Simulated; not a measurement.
Wanted: the native input for a run.

| Item | Value |
| --- | --- |
| Task | projected density of states |
| Functional | PBE |
| Potentials or basis | built-in PAW |
| Cutoff | 420 eV (not typed: the program's choice for these potentials) |
| k mesh | 11 × 11 × 11 |
| Occupations | fermi-dirac, width 0.05 eV |
| Spin | collinear spin, ferromagnetic start |
| Starting moments | [2.0, 0.0, 0.0] μB |
| Hubbard terms | Co d U = 5 eV |
| Hubbard projectors | ortho-atomic (the default) |
| Double counting | fll (the default) |

The system is CoCN.

```xyz
3
Lattice="1.4020 0.8094 3.6070 -1.4020 0.8094 3.6070 0.0000 -1.6189 3.6070" Properties=species:S:1:pos:R:3 pbc="T T T"
Co    0.0000    0.0000    0.0271
N     0.0000    0.0000    6.0797
C     0.0000    0.0000    4.8141
```

The cell comes from a database or a generator and needn't be the stable form of this composition.

One way to write it, as run:

input.yaml

```yaml
crystal:
  lattice:
    - [1.40198823, 0.809438282, 3.6070378002]
    - [-1.40198823, 0.809438282, 3.6070378002]
    - [0.0, -1.618876564, 3.6070378002]
  atoms:
    - { symbol: Co, position: [0.002505, 0.002505, 0.002505], spin: 2.0 }
    - { symbol: "N", position: [0.561834, 0.561834, 0.561834] }
    - { symbol: C, position: [0.44487767, 0.44487767, 0.44487767] }
hamiltonian:
  xc: pbe
  pseudopotentials: { kind: paw }
  hubbard: { sites: [{ species: Co, l: d, u_eff: 5.0 }] }
magnetization:
  spin_polarized: true
kpoints:
  mp_grid: { grid: [11, 11, 11] }
scf:
  occupations: { method: fermi_dirac, width: 0.05 }
  n_extra_bands: 7
output:
  forces: true
  stress: true
  eigenvalues: true
  dos: { projected: true, de: 0.05, nscf_kmesh: { grid: [17, 17, 17] } }
  write_density: true
  write_potential: true
  elf: true
  volumetric_format: npy
```

Potentials or basis: built-in PAW.

Launch:

```console
$ dft run input.yaml --threads 2 --pin off --max-ram 5632MiB --backend cpu --events-out ev --progress --plain --runs-dir out
```

Results of the run:

| Quantity | Value |
| --- | --- |
| Pressure | 24.4 GPa |
| Largest force | 4.995 eV/Å |
| Band gap on the k mesh | none (metal or under the smearing width) |
| Net moment | 1.93 μB per cell |
| Absolute moment | 1.95 μB per cell |
| Site moments | Co +1.55; N +0.07; C +0.03 μB |
| Density of states at the Fermi level | 0.60 states/eV per cell |

Caveat: the magnetic or orbital state may not be the lowest; the pressure holds a Pulay correction of +0.7 GPa for the finite cutoff; a cell with one magnetic atom can't hold antiferromagnetic order, which such compounds often take; forces of over 1 eV/Å show positions far from the minimum, so gaps and moduli don't describe the material at rest; the density of states is complete only up to the lowest level of the last band computed.

Run time: 2 min on 2 threads of Arm Neoverse V1, with other jobs on the host, peak memory 1.3 GiB.
